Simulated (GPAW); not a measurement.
# TePb (Fm-3m) in GPAW: notebook, part 2 of 2

GPAW 26.7.0. The steps go on from the part before.

## 5. Equation of state, optB88-vdW

Contents of run.py:

```python
from ase import Atoms
from ase.eos import EquationOfState
from ase.io import Trajectory
from ase.units import GPa
from gpaw import GPAW, PW

atoms = Atoms(['Pb', 'Te'],
              cell=[[0.0, 3.231, 3.231],
                    [3.231, 0.0, 3.231],
                    [3.231, 3.231, 0.0]],
              scaled_positions=[[0.0, 0.0, 0.0],
                                [0.5, 0.5, 0.5]],
              pbc=True)

traj = Trajectory('eos.traj', 'w')
volumes, energies = [], []
for x in [0.94, 0.96, 0.98, 1.0, 1.02, 1.04, 1.06]:
    a = atoms.copy()
    a.set_cell(atoms.cell * x**(1 / 3), scale_atoms=True)
    calc = GPAW(mode=PW(600),
                xc={'name': 'optB88-vdW', 'backend': 'libvdwxc'},
                kpts={'size': (6, 6, 6), 'gamma': True},
                occupations={'name': 'fermi-dirac', 'width': 0.05},
                nbands=19,
                convergence={'density': 1e-05, 'energy': 1e-05},
                maxiter=150,
                legacy_gpaw=True,
                txt=f'eos-{x:.2f}.txt')
    a.calc = calc
    energies.append(a.get_potential_energy(force_consistent=True))
    volumes.append(a.get_volume())
    calc.write(f'eos-{x:.2f}.gpw')
    traj.write(a)
    print(f'{x:.2f} {volumes[-1]:10.4f} A^3 {energies[-1]:14.6f} eV', flush=True)

v0, e0, B = EquationOfState(volumes, energies, eos='birchmurnaghan').fit()
print(f'V0 = {v0:.4f} A^3, E0 = {e0:.6f} eV, B0 = {B / GPa:.2f} GPa')
```

Potentials or basis: GPAW PAW data sets (gpaw-data 1.2.1), pw.

Run with:

```sh
> OMP_NUM_THREADS=1 python run.py
```

Output:

```text
___ ___ ___ _ _ _
 |   |   |_  | | | |
 | | | | | . | | | |
 |__ |  _|___|_____|  26.7.0
 |___|_|

Input parameters:
  convergence: {density: 1e-05,
                energy: 1e-05}
  kpts: {gamma: True,
         size: (6, 6, 6)}
  maxiter: 150
  mode: {ecut: 600.0,
         name: pw}
  nbands: 19
  occupations: {name: fermi-dirac,
                width: 0.05}
  xc: {backend: libvdwxc,
       name: optB88-vdW}

System changes: positions, numbers, cell, pbc, initial_charges, initial_magmoms

Initialize ...

species:
  Pb:
    name:    Lead
    Z:       82.0
    valence: 14
    core:    68
    charge:  0.0  # [|e|]
    compensation charges:
      type: gauss
      rc: 0.38  # [Å]
      lmax: 2
    cutoffs:
      filter: 2.36  # [Å]
      core: 2.43  # [Å]
    projectors
    | kind |    occ | energy [eV] | rcut [Å] |
    |------|--------|-------------|----------|
    |   6s |  2.000 |     -11.969 |    1.259 |
    |   6p |  2.000 |      -3.506 |    1.275 |
    |   5d | 10.000 |     -21.211 |    1.217 |
    |    s |        |      15.243 |    1.259 |
    |    p |        |      23.705 |    1.275 |
    |    d |        |       6.001 |    1.217 |

    Using partial waves for Pb as LCAO basis

  Te:
    name:    Tellurium
    Z:       52.0
    valence: 6
    core:    46
    charge:  0.0  # [|e|]
    compensation charges:
      type: gauss
      rc: 0.36  # [Å]
      lmax: 2
    cutoffs:
      filter: 2.09  # [Å]
      core: 3.17  # [Å]
    projectors
    | kind |    occ | energy [eV] | rcut [Å] |
    |------|--------|-------------|----------|
    |   5s |  2.000 |     -15.089 |    1.180 |
    |   5p |  4.000 |      -5.955 |    1.196 |
    |    s |        |      12.123 |    1.180 |
    |    p |        |      21.256 |    1.196 |
    |    d |        |       0.000 |    1.238 |

    Using partial waves for Te as LCAO basis

Reference energy: -752065.146798  # eV

Spin-paired calculation

Convergence criteria:
 Maximum [total energy] change in last 3 cyles: 1e-05 eV / valence electron
 Maximum integral of absolute [dens]ity change: 1e-05 electrons / valence electron
 Maximum integral of absolute [eigenst]ate change: 4e-08 eV^2 / valence electron
 Maximum number of scf [iter]ations: 150
 (Square brackets indicate name in SCF output, whereas a 'c' in
 the SCF output indicates the quantity has converged.)

Symmetries present (total): 48

  ( 1  0  0)  ( 1  0  0)  ( 1  0  0)  ( 1  0  0)  ( 1  0 -1)  ( 1  0 -1)
  ( 1  0 -1)  ( 1 -1  0)  ( 0  1  0)  ( 0  0  1)  ( 1  0  0)  ( 1 -1  0)
  ( 1 -1  0)  ( 1  0 -1)  ( 0  0  1)  ( 0  1  0)  ( 1 -1  0)  ( 1  0  0)
[... 34 lines left out ...]
   2:     0.16666667    0.16666667    0.16666667          8/216
   3:     0.33333333    0.16666667    0.16666667         12/216
   4:     0.33333333    0.33333333   -0.33333333         12/216
   5:     0.33333333    0.33333333    0.00000000          6/216
   6:     0.33333333    0.33333333    0.16666667         24/216
   7:     0.33333333    0.33333333    0.33333333          8/216
   8:     0.50000000    0.33333333   -0.33333333         24/216
   9:     0.50000000    0.33333333   -0.16666667         12/216
          ...
  15:     0.50000000    0.50000000    0.50000000          4/216

Wave functions: Plane wave expansion
  Cutoff energy: 600.000 eV
  Number of coefficients (min, max): 2085, 2138
  Pulay-stress correction: 0.000000 eV/Ang^3 (de/decut=0.000000)
  Using FFTW library
  ScaLapack parameters: grid=1x1, blocksize=None
  Wavefunction extrapolation:
    Improved wavefunction reuse through dual PAW basis

Occupation numbers: Fermi-Dirac:
  width: 0.0500  # eV

Eigensolver
   Davidson(niter=2)

Densities:
  Coarse grid: 27*27*27 grid
  Fine grid: 54*54*54 grid
  Total Charge: 0.000000

Density mixing:
  Method: separate
  Backend: msr1
  Linear mixing parameter: 0.05
  old densities: 10
  Width of damping distribution: 1.1
  Damping of long wavelength oscillations: 20

Hamiltonian:
  XC and Coulomb potentials evaluated on a 54*54*54 grid
  Using the optB88 Exchange-Correlation functional
  External potential:
    NoExternalPotential

XC parameters: optB88 with libvdwxc
  Mode: serial
  Semilocal: GGA_X_OPTB88_VDW+LDA_C_PW with 2 nearest neighbor stencil
  Corresponding non-local functional: vdW-DF
  Local blocksize: 54 x 54 x 54
  PAW datasets: PBE

Number of atoms: 2
Number of atomic orbitals: 13
Number of bands in calculation: 19
Number of valence electrons: 20
Bands to converge: occupied

... initialized

Initializing position-dependent things.

Density initialized from atomic densities
Creating initial wave functions:
  13 bands from LCAO basis set
  6 bands from random numbers

                 Te

       Pb

Atomic positions and initial magnetic moments

Positions:
   0 Pb     0.000000    0.000000    0.000000    ( 0.0000,  0.0000,  0.0000)
   1 Te     3.165043    3.165043    3.165043    ( 0.0000,  0.0000,  0.0000)

Unit cell:
           periodic     x           y           z      points  spacing
  1. axis:    yes    0.000000    3.165043    3.165043    27     0.1354
  2. axis:    yes    3.165043    0.000000    3.165043    27     0.1354
  3. axis:    yes    3.165043    3.165043    0.000000    27     0.1354

  Lengths:   4.476046   4.476046   4.476046
  Angles:   60.000000  60.000000  60.000000

Effective grid spacing dv^(1/3) = 0.1477

iter:   1   -99.841258
iter:   2   -99.828613   -1.45  -1.35
iter:   3   -99.754544   -2.01  -1.39
iter:   4   -99.757314   -2.91  -1.88
iter:   5   -99.758369   -3.43  -2.21
iter:   6   -99.758311   -4.63  -3.19
iter:   7   -99.758335c  -5.07  -3.20
iter:   8   -99.758340c  -5.61  -3.69
iter:   9   -99.758342c  -5.98  -3.98
iter:  10   -99.758342c  -7.54c -4.38
iter:  11   -99.758342c  -7.42c -4.64
iter:  12   -99.758342c  -8.99c -5.15c

Converged after 12 iterations.

Dipole moment: (0.000000, 0.000000, -0.000000) |e|*Ang

Energy contributions relative to reference atoms: (reference = -752065.146798)

Kinetic:        +27.563528
Potential:      -25.772253
External:        +0.000000
XC:            -101.068131
Entropy (-ST):   -0.000075
Local:           -0.481449
SIC:             +0.000000
--------------------------
Free energy:    -99.758380
Extrapolated:   -99.758342

Non-local optB88 correlation energy: 1.924493
Semilocal GGA_X_OPTB88_VDW+LDA_C_PW energy: -172.551429
(Not including atomic contributions)
Showing only first 2 kpts
 Kpt  Band  Eigenvalues  Occupancy
  0     8      4.80227    2.00000
  0     9      4.80227    2.00000
  0    10     10.48025    0.00000
  0    11     10.48025    0.00000

  1     8      4.33814    2.00000
  1     9      5.96420    2.00000
  1    10      8.07270    0.00000
  1    11     10.60809    0.00000

Fermi level: 6.74783

Gap: 0.582 eV
Transition (v -> c):
  (s=0, k=15, n=9, [0.50, 0.50, 0.50]) -> (s=0, k=15, n=10, [0.50, 0.50, 0.50])
No difference between direct/indirect transitions
Writing to eos-0.94.gpw (mode='')
```

stdout:

```text
0.94    63.4116 A^3     -99.758380 eV
0.96    64.7608 A^3     -99.799393 eV
0.98    66.1100 A^3     -99.829940 eV
1.00    67.4592 A^3     -99.851050 eV
1.02    68.8083 A^3     -99.863675 eV
1.04    70.1575 A^3     -99.868789 eV
1.06    71.5067 A^3     -99.867038 eV
V0 = 70.4686 A^3, E0 = -99.868952 eV, B0 = 41.17 GPa
```

What came out:

* Equilibrium volume: 35.23 Å³/atom
* Bulk modulus: 41 GPa
* Pressure derivative of the bulk modulus: 4.6

Energy against volume, from the lowest point:
```
volume (Å³/atom)  energy (meV/atom)
          31.706              55.20
          32.380              34.70
          33.055              19.42
          33.730               8.87
          34.404               2.56
          35.079               0.00
          35.753               0.88
```

Caveat: the PAW data sets were made with another functional, which shifts forces and pressure a little. The run has no spin-orbit coupling, so splittings on Pb, Te are missing.

## 6. Band structure, vdW-DF2, spin-orbit coupling, no magnetisation

Contents of run.py:

```python
import numpy as np
from ase.dft.bandgap import bandgap
from ase.io import read, write
from gpaw import GPAW, PW
from gpaw.spinorbit import soc_eigenstates

atoms = read('POSCAR')

calc = GPAW(mode=PW(600),
            xc={'name': 'vdW-DF2', 'backend': 'libvdwxc'},
            kpts={'size': (6, 6, 6), 'gamma': True},
            occupations={'name': 'fermi-dirac', 'width': 0.05},
            nbands=19,
            convergence={'density': 1e-05, 'energy': 1e-05},
            maxiter=150,
            txt='gpaw.txt')
atoms.calc = calc
energy = atoms.get_potential_energy()
forces = atoms.get_forces()
calc.write('gs.gpw')
write('result.traj', atoms)
print(f'Energy: {energy:.6f} eV')
print('Forces (eV/A):')
print(forces.round(4))
print('Fermi level:', round(calc.get_fermi_level(), 4), 'eV')
print(f'Gap: {bandgap(calc)[0]:.4f} eV, direct: {bandgap(calc, direct=True)[0]:.4f} eV')

path = atoms.cell.bandpath('GXWKGLUWLK,UX', npoints=80, eps=1e-4)
bs_calc = calc.fixed_density(kpts=path, symmetry='off', nbands=32,
                             convergence={'bands': 'CBM+6.0', 'eigenstates': 1e-6}, txt='bands.txt')
bs = bs_calc.band_structure()
bs.write('bs.json')
print(f'Gap on the path: {bandgap(bs_calc)[0]:.4f} eV')

soc = soc_eigenstates(bs_calc, theta=54.7, phi=45)
np.savetxt('soc_bands.dat', soc.eigenvalues(), fmt='%.4f')
mesh = soc_eigenstates('gs.gpw', theta=54.7, phi=45)
np.savetxt('soc_mesh.dat', mesh.eigenvalues(), fmt='%.4f')
print('Fermi level with spin-orbit coupling:', round(mesh.fermi_level, 4), 'eV')
```

Contents of POSCAR:

```
TePb
1.0
    0.0000000000      3.2310000000      3.2310000000
    3.2310000000      0.0000000000      3.2310000000
    3.2310000000      3.2310000000      0.0000000000
Pb Te
1 1
Direct
    0.0000000000      0.0000000000      0.0000000000
    0.5000000000      0.5000000000      0.5000000000
```

Potentials or basis: GPAW PAW data sets (gpaw-data 1.2.1), pw.

Run with:

```sh
> OMP_NUM_THREADS=1 python run.py
```

Results (log left out):

```yaml
Free_energy: -295.8910 eV
Band_gap_on_the_k_mesh: 0.20 eV, indirect (least direct gap 0.36 eV)
Band_gap_along_the_path: 0.16 eV, indirect (least direct gap 0.29 eV)
```

Levels at the corners of the path, in eV from the valence-band top:
| point | band 16 | band 17 | band 18 | band 19 | band 20 | band 21 | band 22 | band 23 | band 24 | band 25 |
| --- | --- | --- | --- | --- | --- | --- | --- | --- | --- | --- |
| Γ | -2.21 | -0.90 | -0.90 | -0.90 | -0.90 | 2.20 | 2.21 | 4.85 | 4.86 | 4.86 |
| X | -4.46 | -3.22 | -3.22 | -2.34 | -2.34 | 3.60 | 3.60 | 4.24 | 4.24 | 6.28 |
| W | -3.86 | -3.69 | -3.69 | -0.31 | -0.31 | 1.48 | 1.48 | 5.35 | 5.35 | 5.35 |
| K | -4.09 | -2.59 | -2.59 | -1.76 | -1.76 | 2.91 | 2.91 | 4.23 | 4.23 | 5.34 |
| Γ | -2.21 | -0.90 | -0.90 | -0.90 | -0.90 | 2.20 | 2.21 | 4.85 | 4.86 | 4.86 |
| L | -1.25 | -0.56 | -0.56 | -0.25 | -0.25 | 0.18 | 0.18 | 1.48 | 1.48 | 1.99 |
| U | -4.09 | -2.59 | -2.59 | -1.76 | -1.76 | 2.91 | 2.91 | 4.23 | 4.23 | 5.34 |
| W | -3.86 | -3.69 | -3.69 | -0.31 | -0.31 | 1.48 | 1.48 | 5.35 | 5.35 | 5.35 |
| L | -1.25 | -0.56 | -0.56 | -0.25 | -0.25 | 0.18 | 0.18 | 1.48 | 1.48 | 1.99 |
| K | -4.09 | -2.59 | -2.59 | -1.76 | -1.76 | 2.91 | 2.91 | 4.23 | 4.23 | 5.34 |
| U | -4.09 | -2.59 | -2.59 | -1.76 | -1.76 | 2.91 | 2.91 | 4.23 | 4.23 | 5.34 |
| X | -4.46 | -3.22 | -3.22 | -2.34 | -2.34 | 3.60 | 3.60 | 4.24 | 4.24 | 6.28 |

Caveat: spin-orbit coupling was added after a scalar SCF, so levels and gaps hold it while energy, forces, pressure and moments don't; this program's spin-orbit splittings come out too wide for heavy elements; the PAW data sets were made with another functional, which shifts forces and pressure a little.

## 7. The runs side by side

| task | level | spin | band path | band points | spin axis theta (degrees) | spin axis phi (degrees) | soc after scf | gap on the mesh (eV) |
| --- | --- | --- | --- | --- | --- | --- | --- | --- |
| band structure | optPBE-vdW | SOC, no magnetisation | GXWKGLUWLK,UX | 100 | 0 | 0 | second variation | 0.20 |
| equation of state | SCAN | off | - | - | - | - | - | - |
| equation of state | optB88-vdW | off | - | - | - | - | - | - |
| band structure | vdW-DF2 | SOC, no magnetisation | GXWKGLUWLK,UX | 80 | 54.7 | 45 | second variation | 0.20 |

Alike in all rows: potentials or basis GPAW PAW data sets (gpaw-data 1.2.1), pw; cell as given; k mesh 6 × 6 × 6; cutoff (eV) 600; smearing fermi-dirac 0.05 eV.

Caveats: the PAW data sets were made with another functional, which shifts forces and pressure a little; spin-orbit coupling was added after a scalar SCF, so levels and gaps hold it while energy, forces, pressure and moments don't (some runs); this program's spin-orbit splittings come out too wide for heavy elements (some runs).

Total energies depend on the potentials used, so only differences within one code and one set of settings carry meaning.

## 8. Against experiment

Step 2. Against the measured direct gap of TePb, 0.19 eV (direct; 4.2 K; a printed reference work, monograph), the calculated 0.29 eV is off by +0.10 eV. The value is that of optPBE-vdW, without temperature or zero-point motion.

Step 6. Measured direct gap of TePb: 0.19 eV (direct; 4.2 K; a printed reference work, monograph). This calculation gives 0.29 eV (+0.10 eV). The value is that of vdW-DF2, without temperature or zero-point motion.
